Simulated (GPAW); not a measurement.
Crystal: AlRh.

```
Rh Al
1.0
     2.97732    0.00000    0.00000
     0.00000    2.97732    0.00000
     0.00000    0.00000    2.97732
Rh Al
1 1
Direct
  0.50000 0.50000 0.50000
  0.00000 0.00000 0.00000
```

The cell comes from a database or a generator and needn't be the stable form of this composition.

Base run:

```yaml
Program: GPAW 26.7.0
Functional: PBEsol
Potentials_or_basis: PAW data sets generated in the run's folder for this functional
Cutoff: 600 eV
Basis: pw
k_mesh: 9 × 9 × 9
Occupations: fermi-dirac, width 0.05 eV
Spin: no spin polarisation
```

Its results: pressure 0.7 GPa.

Problem. The run is repeated on the same cell with these changes: functional from PBEsol to LDA; potentials or basis from PAW data sets generated in the run's folder for this functional to the program's PAW data sets (release 1.2.1) made for this functional. What comes out?

Solution. Pressure -4.5 GPa.

Wall times with 2 atoms in the input: PBEsol single point, 18 s; LDA band structure, 30 s. They ran on one thread of Arm Neoverse V1. Each time covers all that its run computed. The hosts were shared, so the times are rough.
